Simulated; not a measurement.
Write the native input for the program that does the following.

| Quantity | Value |
| --- | --- |
| Task | single point |
| Functional | PBE |
| Potentials or basis | built-in PAW |
| Cutoff | 420 eV (not typed: the program's choice for these potentials) |
| k mesh | 10 × 10 × 10 |
| Occupations | fermi-dirac, width 0.05 eV |
| Spin | collinear spin, ferromagnetic start |
| Starting moments | [3.0, 0.0, 0.0] μB |

Crystal: FeO2.

```xyz
3
Lattice="1.4959 0.8636 4.9211 -1.4959 0.8636 4.9211 0.0000 -1.7273 4.9211" Properties=species:S:1:pos:R:3 pbc="T T T"
Fe    0.0000    0.0000    7.3817
O     0.0000    0.0000    3.4264
O     0.0000    0.0000   11.3371
```

The cell comes from a database or a generator and needn't be the stable form of this composition.

One way to write it, as run:

input.yaml

```yaml
crystal:
  lattice:
    - [1.4958539147, 0.8636316603, 4.9211385085]
    - [-1.4958539147, 0.8636316603, 4.9211385085]
    - [0.0, -1.7272633207, 4.9211385085]
  atoms:
    - { symbol: Fe, position: [0.5, 0.5, 0.5], spin: 3.0 }
    - { symbol: O, position: [0.232084, 0.232084, 0.232084] }
    - { symbol: O, position: [0.767916, 0.767916, 0.767916] }
hamiltonian:
  xc: pbe
  pseudopotentials: { kind: paw }
magnetization:
  spin_polarized: true
kpoints:
  mp_grid: { grid: [10, 10, 10] }
scf:
  occupations: { method: fermi_dirac, width: 0.05 }
output:
  forces: true
  stress: true
  eigenvalues: true
  write_density: true
  write_potential: true
  elf: true
  volumetric_format: npy
```

Potentials or basis: built-in PAW.

Launch:

```sh
$ dft run input.yaml --threads 2 --pin off --max-ram 5632MiB --backend cpu --events-out ev --progress --plain --runs-dir out
```

Results of the run:

```
Pressure               : -19.3 GPa
Largest force          : 1.290 eV/Å
Band gap on the k mesh : none (metal or under the smearing width)
Net moment             : 2.00 μB per cell
Absolute moment        : 2.05 μB per cell
Site moments           : Fe +1.75; O +0.04 μB
```

Caveat: the pressure holds a Pulay correction of +0.7 GPa for the finite cutoff; a cell with one magnetic atom can't hold antiferromagnetic order, which such compounds often take; semilocal functionals often make such compounds metallic where correlation or magnetic order opens a gap, which also shifts bond lengths; forces of over 1 eV/Å show positions far from the minimum, so gaps and moduli don't describe the material at rest.

It took 5.5 s on 2 threads of Intel(R) Xeon(R) 6975P-C (Granite Rapids), on a shared host, peak memory 0.49 GiB.
